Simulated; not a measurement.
Input file:

```yaml
crystal:
  lattice:
    - [0.0, 2.548805761, 2.548805761]
    - [2.548805761, 0.0, 2.548805761]
    - [2.548805761, 2.548805761, 0.0]
  atoms:
    - { symbol: Hf, position: [0.0, 0.0, 0.0] }
    - { symbol: O, position: [0.25, 0.25, 0.25] }
    - { symbol: O, position: [0.75, 0.75, 0.75] }
basis:
  ecutwfc: 420
kpoints:
  mp_grid: { grid: [8, 8, 8] }
hamiltonian:
  xc: pbe
scf:
  occupations: { method: gaussian, width: 0.02 }
output:
  forces: false
  stress: false
  eigenvalues: true
  eigenstates:
    kpoints:
      - [0.0, 0.5, 0.5]
      - [0.0, 0.508113101, 0.508113101]
      - [0.0, 0.491886899, 0.491886899]
      - [0.008113101, 0.5, 0.508113101]
      - [-0.008113101, 0.5, 0.491886899]
      - [0.008113101, 0.508113101, 0.5]
      - [-0.008113101, 0.491886899, 0.5]
      - [0.005736829, 0.505736829, 0.511473657]
      - [-0.005736829, 0.494263171, 0.488526343]
      - [0.005736829, 0.511473657, 0.505736829]
      - [-0.005736829, 0.488526343, 0.494263171]
      - [0.011473657, 0.505736829, 0.505736829]
      - [-0.011473657, 0.494263171, 0.494263171]
      - [0.009368202, 0.509368202, 0.509368202]
      - [-0.009368202, 0.490631798, 0.490631798]
      - [0.0, 0.5, 0.5]
      - [0.0, 0.508113101, 0.508113101]
      - [0.0, 0.491886899, 0.491886899]
      - [0.008113101, 0.5, 0.508113101]
      - [-0.008113101, 0.5, 0.491886899]
      - [0.008113101, 0.508113101, 0.5]
      - [-0.008113101, 0.491886899, 0.5]
      - [0.005736829, 0.505736829, 0.511473657]
      - [-0.005736829, 0.494263171, 0.488526343]
      - [0.005736829, 0.511473657, 0.505736829]
      - [-0.005736829, 0.488526343, 0.494263171]
      - [0.011473657, 0.505736829, 0.505736829]
      - [-0.011473657, 0.494263171, 0.494263171]
      - [0.009368202, 0.509368202, 0.509368202]
      - [-0.009368202, 0.490631798, 0.490631798]
    e_range: [-5.249228, 5.249228]
magnetization:
  noncollinear: true
  spin_orbit: true
checkpoint:
  read: start.run
  write: ck
  compress: false
  write_wavefunctions: false
  write_every: 100000
```

Run as
```bash
dft run input.yaml --threads 1 --pin off --max-ram 2560MiB --backend cpu --events-out ev --progress --plain --runs-dir out
```

Theory: DFT PBE, spin-orbit coupling, plane waves, PAW.

From the run's log, abridged:

```
Warning: checkpoint.read: basis.xc_grid differs: saved 2, current 1 (points along each axis for each point of the dense box; ...
Pseudopotentials: kind: paw_fr
Pseudopotential: Hf, paw_fr, valence charge 26, recommended cutoff 420 eV (normal)#standard-fr
Pseudopotential: O, paw_fr, valence charge 6, recommended cutoff 420 eV (normal)#standard-fr
Functional definition: PBE
non-collinear run that drives no moment, with spin-orbit: no starting moment large enough to seed its density (crystal.atoms[].spin), no starting occupations that ask for one, no magnetisation constraint and no magnetic field, so the semilocal B_xc is pinned to zero
Crystal: 3 atoms, lattice volume = 33.116 Å³
Basis set: ecut = 420 eV, 645 PW (Γ)
Bands: 46, of which v1, the nominal top of the filled ones, is band 38 counted from 1 (37 counted from 0)
Symmetry: 48 space group operations + 48 with time reversal
Magnetic group: BNS 225.117 (UNI 1619), of the structure as read, at distance tolerance 3.2e-5 Å
k-points: 29 of 512
Projection manifold: j_resolved (fully-relativistic pseudo-atomic orbitals)
Initial density: read from a saved state, or passed on in memory by an earlier SCF of this step, an earlier step, the calling program or the single point that the run made first
Initial wavefunctions: pseudopotential atomic-orbital guess
Functional: x = pbe(κ = 0.804, μ = 0.21951497), c = pbe(β = 0.06672455)
SCF iter   1: F=—  HF=-16880.023275 eV  |F-HF|=—  |Δ(HF+E_count)|=         —  Δρ=6.55e-6  dr2=7.99e-9  dr2_m=0.00e0 (ungated) ethr=4.71e-9  |M|=0.00e0 ∫|m|=0.00e0 μB  |m|>n=0.0e0 m-floor=0.0e0 τ_xc=0.0e0  β_m=0.30  ⟨swp⟩=4.1  Hψ=5036  notcnv=0
SCF iter   2: F=-16880.023275 eV  HF=-16880.023275 eV  |F-HF|=3.62e-9  |Δ(HF+E_count)|=  9.86e-10  Δρ=3.99e-6  dr2=1.80e-9  dr2_m=0.00e0 (ungated) ethr=2.10e-11  |M|=0.00e0 ∫|m|=0.00e0 μB  |m|>n=0.0e0 m-floor=0.0e0 τ_xc=0.0e0  ⟨swp⟩=5.1  Hψ=2032  notcnv=0
SCF 1 converged in 2 iterations: F = -16880.023275 eV  dr2 = 1.80e-9
SCF converged after 2 iterations
Magnetization: |M| = 0.0000 μB, M = (+0.0000, +0.0000, +0.0000) μB
Absolute magnetization: 0.0000 μB (∫|m|)
  site 0: m = (+0.0000, +0.0000, +0.0000) μB, |m| = 0.0000 μB  (R = 0.91 Å)
  site 1: m = (+0.0000, +0.0000, +0.0000) μB, |m| = 0.0000 μB  (R = 0.91 Å)
  site 2: m = (+0.0000, +0.0000, +0.0000) μB, |m| = 0.0000 μB  (R = 0.91 Å)
Free energy (F): -16880.023275 eV
Harris-Foulkes:  -16880.023275 eV  (|F-HF|=3.62e-9)
Internal energy: -16880.023275 eV  (E = F + TS)
E sigma→0 (E₀):  -16880.023275 eV
Fermi energy:    17.604242 eV
--- Per-component energies (eV) ---
  E_band       = 40.216677
  E_kinetic    = 770.987725
  E_local      = -5781.737141  (includes V_loc(G=0)·N_el)
  E_nonlocal   = -1148.938998
  E_hartree    = 2649.007874
  E_xc         = -447.254891
  E_vxc        = -454.522474  (∫ρ·V_xc dr)
  E_paw        = -7260.739884  (= ΣΔE_a)
  E_vpaw       = 1356.408646  (= ΣTr[D̂ρ^β])
  E_aug_tail   = 0.005007  (compensation charges beyond the density's cutoff)
  E_ewald      = -5661.352968
  E_smearing   =  0.000000  (= −TS)
--- Band table (eV; the first three rows and the last of 29) ---
  k-point 0: bands = ["-45.2576", "-45.2576", "-19.5163", "-19.5163", "-11.7174", "-11.7174", "-11.7174", "-11.7174", "-2.9433", "-2.9433", "-0.1642", "-0.1642", "3.9144", "3.9144", "3.9144", "3.9144", "4.0394", "4.0394", "5.6231", "5.6231", "5.6703", "5.6703", "5.6703", "5.6703", "5.8074", "5.8074", "10.4240", "10.4240", "10.4240", "10.4240", "10.4653", "10.4653", "15.0125", "15.0125", "15.1657", "15.1657", "15.1657", "15.1657", "19.5823", "19.5823", "19.5823", "19.5823", "21.3913", "21.3913", "25.8617", "25.8617"]
  k-point 1: bands = ["-45.2557", "-45.2557", "-19.5282", "-19.5282", "-11.7820", "-11.7820", "-11.7265", "-11.7265", "-2.7395", "-2.7395", "-0.3011", "-0.3011", "3.9140", "3.9140", "3.9167", "3.9167", "4.0205", "4.0205", "5.6270", "5.6270", "5.6681", "5.6681", "5.6692", "5.6692", "5.7781", "5.7781", "10.5763", "10.5763", "10.5975", "10.5975", "10.8579", "10.8579", "14.6292", "14.6292", "14.8115", "14.8115", "14.8893", "14.8893", "19.8365", "19.8365", "19.8770", "19.8770", "21.9982", "21.9982", "25.2518", "25.2518"]
  k-point 2: bands = ["-45.2511", "-45.2511", "-19.5570", "-19.5570", "-11.9298", "-11.9298", "-11.7485", "-11.7485", "-2.2608", "-2.2608", "-0.5818", "-0.5818", "3.9133", "3.9133", "3.9232", "3.9232", "3.9846", "3.9846", "5.6372", "5.6372", "5.6641", "5.6641", "5.6667", "5.6667", "5.7288", "5.7288", "10.9453", "10.9453", "10.9688", "10.9688", "11.8163", "11.8163", "13.7434", "13.7434", "14.2627", "14.2627", "14.3918", "14.3918", "20.1950", "20.1950", "20.3360", "20.3360", "22.6604", "22.6604", "24.7828", "24.7828"]
  k-point 28: bands = ["-45.2403", "-45.2403", "-19.6228", "-19.6228", "-12.1076", "-12.1076", "-11.9526", "-11.9526", "-1.1687", "-1.1687", "-0.9374", "-0.9374", "3.9243", "3.9243", "3.9280", "3.9280", "3.9343", "3.9343", "5.6518", "5.6518", "5.6591", "5.6591", "5.6682", "5.6682", "5.6750", "5.6750", "10.5005", "10.5005", "10.6911", "10.6911", "13.0917", "13.0917", "13.2594", "13.2594", "14.3145", "14.3145", "15.5254", "15.5254", "20.4674", "20.4674", "20.7852", "20.7852", "22.6350", "22.6350", "22.7881", "22.7881"]
```

The calculation finished and met its thresholds.

Time: 16 s on 1 thread of Arm Neoverse V2 (shared host), peak memory 0.41 GiB.

The run starts from the saved density of an earlier one, so iterations and time are fewer than from atoms.